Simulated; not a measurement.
**Debugging a calculation of SnAu**

The input below was meant for crystalline SnAu, with PBEsol, plane waves and PAW.

```yaml
crystal:
  lattice:
    - [4.3139984447, 0.0, 0.0]
    - [-2.1569992223, 3.736032245, 0.0]
    - [0.0, 0.0, 5.512]
  atoms:
    - { symbol: Sn, position: [0.3333333333, 0.6666666667, 0.25] }
    - { symbol: Sn, position: [0.6666666667, 0.3333333333, 0.75] }
    - { symbol: Au, position: [0.0, 0.0, 0.0] }
    - { symbol: Au, position: [0.0, 0.0, 0.5] }
basis:
  ecutwfc: 420
kpoints:
  mp_grid: { grid: [12, 12, 8] }
hamiltonian:
  xc: pbesol
scf:
  occupations: { method: gaussian, width: 0.1 }
  n_extra_bands: 0
output:
  forces: true
  stress: true
  eigenvalues: true
```

Command:

```bash
dft run input.yaml --threads 1 --pin off --max-ram 2560MiB --backend cpu --events-out ev --progress --plain --runs-dir out
```

Output, shortened:

```text
Error: inconsistent input (scf.n_extra_bands, scf.occupations.method): n_bands = 33 leaves no empty band above the 33 bands per channel that the deck's 66 electrons occupy, and the occupations search for the Fermi level (a smearing at a finite width, or tetrahedra): a level found among occupied bands alone can fill a metal as an insulator …
```

**Question.** Why did this happen?

**Answer.** The fault is no empty bands beside a smearing. A smearing spreads electrons over states above the Fermi level, and these must be among the bands solved. The cure is more bands.

Fix:

```diff
 scf:
-  n_extra_bands: 0
```

With the mended input the run converges and gives a pressure of 1.58 GPa, no gap.

The mended run took 22 s on 1 thread of Arm Neoverse V2, with other jobs on the host, peak memory 0.49 GiB.